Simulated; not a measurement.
# V2O3 (R-3c): which magnetic order lies lowest, part 3 of 3

Which of a few magnetic orders of V2O3 (R-3c) is lowest at one geometry?

DFT r²SCAN, scalar-relativistic, plane waves, PAW.

## Step 4: Antiferromagnetic, in the cell as typed

The input, input.yaml:

```yaml
crystal:
  lattice:
    - [2.4861903495, 1.4354026675, 4.6723355882]
    - [-2.4861903495, 1.4354026675, 4.6723355882]
    - [0.0, -2.8708053351, 4.6723355882]
  atoms:
    - { symbol: V, position: [0.3475006956, 0.3475006956, 0.3475006956], spin: 2.0 }
    - { symbol: V, position: [0.1524993044, 0.1524993044, 0.1524993044], spin: -2.0 }
    - { symbol: V, position: [0.6524993044, 0.6524993044, 0.6524993044], spin: 2.0 }
    - { symbol: V, position: [0.8475006956, 0.8475006956, 0.8475006956], spin: -2.0 }
    - { symbol: O, position: [0.561465417, 0.938534583, 0.25] }
    - { symbol: O, position: [0.25, 0.561465417, 0.938534583] }
    - { symbol: O, position: [0.938534583, 0.25, 0.561465417] }
    - { symbol: O, position: [0.438534583, 0.061465417, 0.75] }
    - { symbol: O, position: [0.75, 0.438534583, 0.061465417] }
    - { symbol: O, position: [0.061465417, 0.75, 0.438534583] }
basis:
  ecutwfc: 500
  ecutrho_ratio: 4
kpoints:
  mp_grid: { grid: [6, 6, 6] }
hamiltonian:
  xc: r2scan
scf:
  occupations: { method: gaussian, width: 0.05 }
  lower_state_search: "off"
output:
  forces: true
  stress: true
  eigenvalues: true
  populations: true
magnetization:
  spin_polarized: true
```

Run with:

```sh
dft run input.yaml --threads 4 --pin off --max-ram 10240MiB --backend cpu --events-out ev --progress --plain --runs-dir out
```

The program printed:

```text
Warning: RAYON_NUM_THREADS=4 ignored (pool sized by the plan → 4); use --threads N
Engine: dft, aarch64-unknown-linux-gnu
Pseudopotentials: kind: paw
Pseudopotential: V, paw, valence charge 13, recommended cutoff 500 eV (meta_gga), V.paw
Pseudopotential: O, paw, valence charge 6, recommended cutoff 500 eV (meta_gga), O.paw
Functional definition: r2SCAN
  parameter k0 = 0.174
  parameter k1 = 0.065
  parameter a1 = 4.9479
  exchange = r2scan_x(k0 = k0, k1 = k1, a1 = a1)
  correlation = r2scan_c
Crystal: 10 atoms, lattice volume = 100.045 Å³
Basis set: ecut = 500 eV, 2537 PW (Γ), exchange–correlation on 160×160×160 points (64 copies of the dense FFT grid, shifted against one another)
Bands: 58, of which v1, the nominal top of the filled ones, is band 44 counted from 1 (43 counted from 0)
Symmetry: 6 space group operations
Space group: R-3 (ITA 148), of the structure as read, at distance tolerance 4.6e-5 Å
Magnetic group: BNS 167.107 (UNI 1337), of the structure as read, at distance tolerance 4.6e-5 Å
k-points: 40 of 216
Non-local potential: V, projectors of the file, l = 0: 3, l = 1: 2, l = 2: 3, l = 3: 1
Non-local potential: O, projectors of the file, l = 0: 2, l = 1: 2, l = 2: 1
PAW form: soft (Blöchl's): semilocal exchange-correlation on the pseudo side does not see the compensation charge
PAW frozen core: V, regenerated for the run's functional (the file was generated under x = pbe(κ = 0.804, μ = 0.2195149727645171), c = pbe(β = 0.06672455060314922))
PAW frozen core: O, regenerated for the run's functional (the file was generated under x = pbe(κ = 0.804, μ = 0.2195149727645171), c = pbe(β = 0.06672455060314922))
PAW one-centre angular grid: V, 590 points (default); XC on 160 Gauss nodes
PAW one-centre angular grid: O, 302 points (default); XC on 160 Gauss nodes
Initial density: superposition of atomic densities (chi_scale 0.1, normalization cell, long waves kept (reshape's long-wave potential 0.00 eV rms))
Starting moments: Σ|m| = 8 μB on 4 of 10 sites
Starting magnetic order: altermagnet, g-wave, bulk spin-momentum locking; spin-degenerate planes through Γ normal to [0 1 -1], [1 -1 0], [1 0 -1] of the run's lattice
Initial wavefunctions: pseudopotential atomic-orbital guess
Functional: x = r2scan, c = r2scan; τ floored in thin density (d = 2e-4 eV/Å³)
SCF iter   1: F=-15087.079540 eV  HF=-15087.753508 eV  |F-HF|=6.74e-1  |Δ(HF+E_count)|=         —  Δρ=4.65e-2 (↑4.65e-2 ↓4.65e-2)  dr2=5.39e0  dr2_τ=1.85e-1  dr2_m=6.28e-1  M=0.000 μB ∫|m|=7.361 μB  β_m=0.30  ethr=3.10e-3  ⟨swp⟩=5.8  Hψ=15849  notcnv=0  defer=77
preconditioner: auto → Kerker (q_TF=auto, 2.671 Å⁻¹)  [metal: Δε(μ)=0.003 eV  Ē_g=9.720 eV  σ=0.050 eV  W_gap=0.03  n_scr=26 (ndim 8)  ℏωp=27.8 eV  f_vac=0.000  D(μ)=16.45/eV (n_scr^D=284)]
spin=Collinear: Kerker preconditioning applied to the charge; magnetization (m = ρ↑ − ρ↓) channel mixes plain (no charge-response kernel on spin).
SCF iter   2: F=-15089.591395 eV  HF=-15088.808860 eV  |F-HF|=7.83e-1  |Δ(HF+E_count)|=    1.06e0  Δρ=3.20e-2 (↑3.20e-2 ↓3.20e-2)  dr2=2.00e0  dr2_τ=4.81e-2  dr2_m=4.36e-1  M=-0.000 μB ∫|m|=7.293 μB  β_m=0.30  ethr=3.10e-3  ⟨swp⟩=2.3  Hψ=7136  notcnv=0  defer=538  κ⁻¹=1.0e0(r=1)
SCF iter   3: F=-15090.044879 eV  HF=-15089.521784 eV  |F-HF|=5.23e-1  |Δ(HF+E_count)|=   7.13e-1  Δρ=2.37e-2 (↑2.37e-2 ↓2.37e-2)  dr2=9.85e-1  dr2_τ=2.30e-2  dr2_m=2.82e-1  M=0.000 μB ∫|m|=7.269 μB  β_m=0.30  ethr=2.28e-3  ⟨swp⟩=2.0  Hψ=5078  notcnv=0  defer=538  κ⁻¹=4.8e-2(r=2)
SCF iter   4: F=-15090.270893 eV  HF=-15089.893922 eV  |F-HF|=3.77e-1  |Δ(HF+E_count)|=   3.72e-1  Δρ=1.50e-2 (↑1.50e-2 ↓1.49e-2)  dr2=1.17e-1  dr2_τ=1.01e-2  dr2_m=1.72e-1  M=-0.002 μB ∫|m|=7.221 μB  β_m=0.30  ethr=1.12e-3  ⟨swp⟩=3.0  Hψ=7606  notcnv=0  defer=538  κ⁻¹=8.3e-4(r=3)
SCF iter   5: F=-15090.343000 eV  HF=-15090.117060 eV  |F-HF|=2.26e-1  |Δ(HF+E_count)|=   2.23e-1  Δρ=1.11e-2 (↑1.10e-2 ↓1.11e-2)  dr2=3.24e-2  dr2_τ=4.49e-3  dr2_m=1.05e-1  M=0.008 μB ∫|m|=7.244 μB  β_m=1.00  ethr=1.33e-4  ⟨swp⟩=3.1  Hψ=9749  notcnv=0  defer=560  κ⁻¹=6.8e-4(r=4)
SCF iter   6: F=-15090.415831 eV  HF=-15090.329099 eV  |F-HF|=8.67e-2  |Δ(HF+E_count)|=   2.12e-1  Δρ=4.78e-3 (↑4.65e-3 ↓4.78e-3)  dr2=1.95e-2  dr2_τ=8.02e-4  dr2_m=9.70e-3  M=-0.010 μB ∫|m|=7.297 μB  β_m=1.00  ethr=3.69e-5  ⟨swp⟩=2.4  Hψ=8520  notcnv=0  defer=560  κ⁻¹=3.9e-4(r=5)
SCF iter   7: F=-15090.438309 eV  HF=-15090.376811 eV  |F-HF|=6.15e-2  |Δ(HF+E_count)|=   4.77e-2  Δρ=4.25e-3 (↑4.25e-3 ↓4.00e-3)  dr2=2.15e-2  dr2_τ=4.13e-4  dr2_m=3.07e-3  M=0.018 μB ∫|m|=7.294 μB  β_m=0.30  ethr=2.21e-5  ⟨swp⟩=2.0  Hψ=8321  notcnv=0  defer=560  κ⁻¹=1.2e-4(r=6)
SCF iter   8: F=-15090.449147 eV  HF=-15090.407052 eV  |F-HF|=4.21e-2  |Δ(HF+E_count)|=   3.02e-2  Δρ=1.87e-3 (↑1.87e-3 ↓1.83e-3)  dr2=2.34e-3  dr2_τ=1.62e-4  dr2_m=2.05e-3  M=0.015 μB ∫|m|=7.274 μB  β_m=0.30  ethr=2.21e-5  ⟨swp⟩=2.0  Hψ=8353  notcnv=0  defer=560  κ⁻¹=1.9e-5(r=7)
SCF iter   9: F=-15090.457005 eV  HF=-15090.429996 eV  |F-HF|=2.70e-2  |Δ(HF+E_count)|=   2.29e-2  Δρ=1.81e-3 (↑1.81e-3 ↓1.79e-3)  dr2=1.18e-3  dr2_τ=9.16e-5  dr2_m=2.35e-3  M=0.002 μB ∫|m|=7.271 μB  β_m=0.42  ethr=2.65e-6  ⟨swp⟩=2.0  Hψ=7849  notcnv=0  defer=560
Mixer restart at iter 9: flushing history
spin-set hold released at iteration 9 (site moments contracting): the magnetisation degrees of freedom join the quasi-Newton model from the next iteration; the mixer history was flushed
SCF iter  10: F=-15090.462987 eV  HF=-15090.444892 eV  |F-HF|=1.81e-2  |Δ(HF+E_count)|=   1.49e-2  Δρ=1.81e-3 (↑1.79e-3 ↓1.81e-3)  dr2=1.53e-3  dr2_τ=6.91e-5  dr2_m=2.08e-3  M=0.000 μB ∫|m|=7.269 μB  β_m=0.35  ethr=1.34e-6  ⟨swp⟩=2.0  Hψ=8439  notcnv=0  defer=556  κ⁻¹=1.0e0(r=1)
SCF iter  11: F=-15090.464537 eV  HF=-15090.449225 eV  |F-HF|=1.53e-2  |Δ(HF+E_count)|=   4.33e-3  Δρ=1.82e-3 (↑1.81e-3 ↓1.82e-3)  dr2=1.55e-3  dr2_τ=6.69e-5  dr2_m=2.10e-3  M=0.001 μB ∫|m|=7.267 μB  β_m=0.37  ethr=1.34e-6  ⟨swp⟩=1.7  Hψ=4826  notcnv=0  defer=554  κ⁻¹=1.4e-2(r=2)
SCF iter  12: F=-15090.466023 eV  HF=-15090.453222 eV  |F-HF|=1.28e-2  |Δ(HF+E_count)|=   4.00e-3  Δρ=1.79e-3 (↑1.77e-3 ↓1.79e-3)  dr2=1.46e-3  dr2_τ=6.36e-5  dr2_m=2.03e-3  M=-0.000 μB ∫|m|=7.266 μB  β_m=0.30  ethr=1.34e-6  ⟨swp⟩=2.0  Hψ=4608  notcnv=0  defer=554  κ⁻¹=1.2e-2(r=3)
SCF iter  13: F=-15090.476102 eV  HF=-15090.471865 eV  |F-HF|=4.24e-3  |Δ(HF+E_count)|=   1.86e-2  Δρ=9.51e-4 (↑9.38e-4 ↓9.51e-4)  dr2=1.52e-4  dr2_τ=3.02e-5  dr2_m=7.51e-4  M=0.003 μB ∫|m|=7.248 μB  β_m=0.30  ethr=1.34e-6  ⟨swp⟩=3.0  Hψ=9666  notcnv=0  defer=554  κ⁻¹=8.6e-4(r=4)
SCF iter  14: F=-15090.476350 eV  HF=-15090.474653 eV  |F-HF|=1.70e-3  |Δ(HF+E_count)|=   2.79e-3  Δρ=2.94e-4 (↑2.72e-4 ↓2.94e-4)  dr2=6.22e-5  dr2_τ=3.16e-6  dr2_m=4.71e-5  M=0.001 μB ∫|m|=7.246 μB  β_m=0.30  ethr=1.73e-7  ⟨swp⟩=2.6  Hψ=8153  notcnv=0  defer=554  κ⁻¹=1.2e-4(r=5)
SCF iter  15: F=-15090.476598 eV  HF=-15090.476551 eV  |F-HF|=4.63e-5  |Δ(HF+E_count)|=   1.90e-3  Δρ=1.78e-4 (↑1.76e-4 ↓1.78e-4)  dr2=2.71e-5  dr2_τ=1.01e-6  dr2_m=1.19e-5  M=-0.000 μB ∫|m|=7.250 μB  β_m=0.30  ethr=7.07e-8  ⟨swp⟩=2.0  Hψ=8172  notcnv=0  defer=604  κ⁻¹=1.2e-4(r=6)
SCF iter  16: F=-15090.476602 eV  HF=-15090.476596 eV  |F-HF|=6.30e-6  |Δ(HF+E_count)|=   4.46e-5  Δρ=1.32e-4 (↑1.30e-4 ↓1.32e-4)  dr2=1.04e-5  dr2_τ=4.96e-7  dr2_m=1.02e-5  M=-0.001 μB ∫|m|=7.251 μB  β_m=0.30  ethr=3.07e-8  ⟨swp⟩=2.0  Hψ=7564  notcnv=0  defer=604  κ⁻¹=9.0e-5(r=7)
SCF iter  17: F=-15090.476609 eV  HF=-15090.476599 eV  |F-HF|=1.07e-5  |Δ(HF+E_count)|=   2.68e-6  Δρ=3.55e-5 (↑3.43e-5 ↓3.55e-5)  dr2=1.25e-6  dr2_τ=3.20e-8  dr2_m=6.44e-7  M=-0.000 μB ∫|m|=7.251 μB  β_m=0.30  ethr=1.18e-8  ⟨swp⟩=2.0  Hψ=7562  notcnv=0  defer=604  κ⁻¹=8.9e-5(r=8)
SCF iter  18: F=-15090.476611 eV  HF=-15090.476601 eV  |F-HF|=9.37e-6  |Δ(HF+E_count)|=   2.54e-6  Δρ=2.09e-5 (↑2.05e-5 ↓2.09e-5)  dr2=5.51e-7  dr2_τ=1.57e-8  dr2_m=1.27e-7  M=-0.000 μB ∫|m|=7.251 μB  β_m=0.30  ethr=1.42e-9  ⟨swp⟩=2.0  Hψ=7393  notcnv=0  defer=604  κ⁻¹=4.5e-5(r=8)
SCF iter  19: F=-15090.476613 eV  HF=-15090.476613 eV  |F-HF|=4.13e-7  |Δ(HF+E_count)|=   1.16e-5  Δρ=1.22e-5 (↑1.22e-5 ↓1.22e-5)  dr2=2.62e-7  dr2_τ=4.81e-9  dr2_m=3.72e-8  M=-0.000 μB ∫|m|=7.252 μB  β_m=0.30  ethr=6.26e-10  ⟨swp⟩=2.0  Hψ=7566  notcnv=0  defer=604  κ⁻¹=7.5e-6(r=8)
SCF iter  20: F=-15090.476614 eV  HF=-15090.476614 eV  |F-HF|=1.07e-8  |Δ(HF+E_count)|=   7.12e-7  Δρ=5.73e-6 (↑3.37e-6 ↓5.73e-6)  dr2=6.62e-8  dr2_τ=9.18e-10  dr2_m=5.84e-9  M=0.000 μB ∫|m|=7.252 μB  ethr=1.14e-10  ⟨swp⟩=8.2  Hψ=21476  notcnv=0
SCF 1 converged in 20 iterations: F = -15090.476614 eV  dr2 = 6.62e-8
this state was not tested for a lower state beside it, because the mixer in use, unlike msr1, does not test its closes by its own steps (another_mixer; see scf.mixing.algorithm and scf.lower_state_search)
SCF converged after 20 iterations
Magnetization: 0.0001 μB (44.0000 up, 44.0000 down)
Absolute magnetization: 7.2488 μB (∫|ρ↑−ρ↓|, with the PAW one-centre terms)
Spin contamination: 3.6818 ħ² per cell (⟨S²⟩ above its minimum at these occupations)
Per-site moments (μB) at R_I (Å): [(1.3698723949858982, 0.8124420579418459), (-1.3698495043899193, 0.8124420579418463), (1.3698723949858989, 0.8124420579418462), (-1.3698495043899195, 0.8124420579418462), (8.780660079984248e-7, 0.8124420579418462), (8.780660077818711e-7, 0.8124420579418462), (8.780660077659562e-7, 0.8124420579418462), (8.780660079119159e-7, 0.8124420579418461), (8.780660078525355e-7, 0.8124420579418461), (8.780660078340022e-7, 0.8124420579418459)]
Free energy (F): -15090.476614 eV
Harris-Foulkes:  -15090.476614 eV  (|F-HF|=1.07e-8)
Internal energy: -15090.473097 eV  (E = F + TS)
E sigma→0 (E₀):  -15090.474855 eV
Entropy (-TS):   -0.003516 eV (-0.352 meV/atom)
Fermi energy:    12.655075 eV
--- Per-component energies (eV) ---
  E_band       = -827.945039
  E_kinetic    = 2400.810452
  E_local      = -6140.886745  (includes V_loc(G=0)·N_el)
  E_nonlocal   = 106.986622
  E_hartree    = 2563.053428
  E_xc         = -946.788865
  E_vxc        = -1368.401216  (∫ρ·V_xc dr)
  E_paw        = -5448.645725  (= ΣΔE_a)
  E_vpaw       = -1041.162843  (= ΣTr[D̂ρ^β])
  E_aug_tail   = 0.006869  (compensation charges beyond the density's cutoff)
  E_vtau       = 88.590929  (kinetic-family band-sum trace: ∫τ·v_τ [+ j·A + Jᵃ·Aᵃ] dr)
  E_ewald      = -7623.754365
  E_core_change = -1.254769  (= ΣΔE_core)
  E_smearing   = -0.003516  (= −TS)
  E_closure    = 0.000000  (closes the sum)
  Σ components = -15090.476614   (vs F -15090.476614, Δ=0.00e0)
--- Forces (eV/Å), atoms counted from 1 ---
  atom   1  V     -0.00000000    -0.00000000     0.12232550
  atom   2  V     -0.00000000     0.00000000    -0.12233312
  atom   3  V      0.00000000     0.00000000    -0.12232550
  atom   4  V      0.00000000    -0.00000000     0.12233312
  atom   5  O     -0.26697262    -0.00000297    -0.00001629
  atom   6  O      0.13348888    -0.23120359    -0.00001629
  atom   7  O      0.13348374     0.23120656    -0.00001629
  atom   8  O      0.26697262     0.00000297     0.00001629
  atom   9  O     -0.13348888     0.23120359     0.00001629
  atom  10  O     -0.13348374    -0.23120656     0.00001629
  max |Σ_I F_I| component: 2.86e-17 eV/Å
--- Stress (GPa, compression-positive) ---
       -1.723424      -0.000002      -0.000000
        0.000002      -1.723424      -0.000000
        0.000000      -0.000000      -0.577524
  P = ⅓ Tr σ = -1.3415 GPa (-13.415 kbar)
--- Band table (eV; the first three rows and the last of 80) ---
  k-point 0 ↑: bands = ["-55.4473", "-55.4100", "-53.3866", "-53.3471", "-28.2940", "-28.2889", "-28.2889", "-28.2280", "-28.1168", "-28.1168", "-26.5900", "-26.5267", "-25.9989", "-25.9989", "-25.8062", "-25.8062", "-8.9710", "-7.6773", "-7.6773", "-7.4523", "-7.3462", "-7.3462", "4.7603", "5.5430", "5.5430", "5.8809", "5.9751", "5.9751", "6.6860", "6.6860", "6.8687", "6.9286", "6.9286", "7.4716", "8.2506", "8.5801", "8.5801", "9.2103", "9.3624", "9.3624", "11.8807", "11.8807", "12.2814", "12.4420", "12.4420", "13.2731", "14.4447", "14.4447", "15.0359", "15.0432", "15.3369", "15.3369", "16.0162", "16.0162", "16.0406", "16.0406", "17.4472", "17.4472"]
  k-point 1 ↑: bands = ["-55.4451", "-55.4122", "-53.3842", "-53.3495", "-28.2985", "-28.2920", "-28.2735", "-28.2327", "-28.1243", "-28.1124", "-26.5870", "-26.5309", "-26.0041", "-25.9898", "-25.8154", "-25.8010", "-8.8540", "-7.6800", "-7.6690", "-7.4854", "-7.4217", "-7.3822", "4.8913", "5.5462", "5.6354", "5.6429", "5.8737", "6.1520", "6.6538", "6.7451", "6.7643", "6.9721", "7.1254", "7.8431", "8.0769", "8.5541", "8.5896", "8.8965", "9.1195", "9.2229", "11.8802", "11.9780", "12.1126", "12.4712", "12.6781", "13.2134", "14.4416", "14.6363", "14.8502", "15.0141", "15.3737", "15.4876", "15.8386", "15.9771", "16.1966", "16.2420", "17.2209", "17.2543"]
  k-point 2 ↑: bands = ["-55.4394", "-55.4179", "-53.3783", "-53.3555", "-28.3024", "-28.2891", "-28.2506", "-28.2443", "-28.1424", "-28.1042", "-26.5790", "-26.5416", "-26.0139", "-25.9683", "-25.8371", "-25.7912", "-8.5385", "-7.7564", "-7.6447", "-7.6087", "-7.5216", "-7.4683", "5.1072", "5.5129", "5.6523", "5.7873", "5.8273", "6.2369", "6.6097", "6.8085", "6.8216", "7.1459", "7.3858", "7.7193", "8.0469", "8.1290", "8.4330", "8.5993", "8.9406", "9.0964", "11.8490", "11.9184", "12.1522", "12.5224", "12.9680", "13.1808", "14.4670", "14.6071", "14.8842", "15.1284", "15.3438", "15.7381", "15.8670", "16.0738", "16.3168", "16.4529", "16.7363", "16.9137"]
  k-point 39 ↓: bands = ["-55.4471", "-55.4099", "-53.3867", "-53.3473", "-28.2892", "-28.2892", "-28.2885", "-28.2266", "-28.1170", "-28.1170", "-26.6000", "-26.5267", "-25.9990", "-25.9990", "-25.8056", "-25.8056", "-8.2617", "-8.2572", "-7.5221", "-7.5221", "-7.5046", "-7.5046", "5.8514", "5.8514", "5.8576", "5.8743", "5.9159", "5.9159", "6.7070", "6.7578", "6.7578", "6.7590", "6.7590", "6.8525", "8.3145", "8.3336", "8.6915", "8.6915", "8.7566", "8.7566", "12.0729", "12.0729", "12.4545", "12.4545", "13.0578", "13.3075", "14.4865", "14.8215", "14.9043", "14.9043", "15.1213", "15.1213", "16.1195", "16.1195", "16.6326", "16.6326", "16.9125", "16.9125"]
--- Löwdin populations: 10 sites ---
  site symbol       q [e]    m [muB]
     0      V     11.7131     1.7720
     1      V     11.7131    -1.7720
     2      V     11.7131     1.7720
     3      V     11.7131    -1.7720
     4      O      6.8030     0.0000
     5      O      6.8030     0.0000
     6      O      6.8030     0.0000
     7      O      6.8030     0.0000
     8      O      6.8030     0.0000
     9      O      6.8030     0.0000
  spilling = 0.003747 (of n_electrons = 88.000000)
```

Run time: 28 s. Hardware: 4 threads of Arm Neoverse V2, shared host; peak memory 1 GiB.

In short: volume 10.004 Å³/atom, pressure -1.34 GPa, no gap, moments in the atoms' spheres V 1.37, -1.37 μB.

In this order, neighbours among magnetic atoms: 3 of 4 parallel, 0 of 9 parallel (shell by shell, nearest first).

## Step 5: No spin polarisation

The input, input.yaml:

```yaml
crystal:
  lattice:
    - [2.4861903495, 1.4354026675, 4.6723355882]
    - [-2.4861903495, 1.4354026675, 4.6723355882]
    - [0.0, -2.8708053351, 4.6723355882]
  atoms:
    - { symbol: V, position: [0.3475006956, 0.3475006956, 0.3475006956] }
    - { symbol: V, position: [0.1524993044, 0.1524993044, 0.1524993044] }
    - { symbol: V, position: [0.6524993044, 0.6524993044, 0.6524993044] }
    - { symbol: V, position: [0.8475006956, 0.8475006956, 0.8475006956] }
    - { symbol: O, position: [0.561465417, 0.938534583, 0.25] }
    - { symbol: O, position: [0.25, 0.561465417, 0.938534583] }
    - { symbol: O, position: [0.938534583, 0.25, 0.561465417] }
    - { symbol: O, position: [0.438534583, 0.061465417, 0.75] }
    - { symbol: O, position: [0.75, 0.438534583, 0.061465417] }
    - { symbol: O, position: [0.061465417, 0.75, 0.438534583] }
basis:
  ecutwfc: 500
  ecutrho_ratio: 4
kpoints:
  mp_grid: { grid: [6, 6, 6] }
hamiltonian:
  xc: r2scan
scf:
  occupations: { method: gaussian, width: 0.05 }
output:
  forces: true
  stress: true
  eigenvalues: true
```

Run with:

```sh
dft run input.yaml --threads 4 --pin off --max-ram 10240MiB --backend cpu --events-out ev --progress --plain --runs-dir out
```

The program printed, shortened:

```text
Warning: RAYON_NUM_THREADS=4 ignored (pool sized by the plan → 4); use --threads N
[...]
[... 4 set-up lines as earlier in the session ...]
[...]
Crystal: 10 atoms, lattice volume = 100.045 Å³
[...]
  atom   5  O      0.46266459     0.00000000    -0.00000000
  atom   6  O     -0.23133229     0.40067929     0.00000000
  atom   7  O     -0.23133229    -0.40067929    -0.00000000
  atom   8  O     -0.46266459     0.00000000     0.00000000
[...]
--- Stress (GPa, compression-positive) ---
      -14.371762       0.000000       0.000000
       -0.000000     -14.371762      -0.000000
       -0.000000      -0.000000      -8.236186
  P = ⅓ Tr σ = -12.3266 GPa (-123.266 kbar)
--- Band table (eV; the first three rows and the last of 32) ---
[...]
```

It took 5.7 s on 4 threads of Arm Neoverse V2, shared host; peak memory 0.79 GiB.

In short: volume 10.004 Å³/atom, pressure -12.33 GPa, metallic.

## Step 6: Comparison

Orders of one name are numbered as they were run above.

```tsv
order	above the lowest (meV/atom)	largest moment (μB)	pressure (GPa)	gap on the mesh (eV)	order kept
ferromagnetic	0.0	1.54	0.1	0.00	yes
antiferromagnetic, in the cell as typed (1)	7.9	1.37	-1.5	0.00	yes
antiferromagnetic, in the cell as typed (2)	16.2	1.39	-2.1	0.00	yes
antiferromagnetic, in the cell as typed (3)	12.2	1.37	-1.3	0.00	yes
no spin polarisation	251.9	0.00	-12.3	0.00	yes
```

The first row is the run of the earlier session that started with parallel moments (-1509.0597 eV/atom).

## Step 7: Outcome

What follows sums up all 3 parts.

| quantity | value |
| --- | --- |
| orders tried | 5 |
| lowest | ferromagnetic |
| largest moment there | 1.54 μB |
| next above it | antiferromagnetic, in the cell as typed (1), 7.9 meV/atom |

**Reading.** Of the orders that kept their pattern, the lowest is: ferromagnetic. The next lies 7.9 meV/atom higher. Under stress at this geometry, and so lower once relaxed: antiferromagnetic, in the cell as typed (1) (-1.5 GPa); antiferromagnetic, in the cell as typed (2) (-2.1 GPa); antiferromagnetic, in the cell as typed (3) (-1.3 GPa). Only these orders were tried, at zero temperature; the one found in experiment may not be among them.
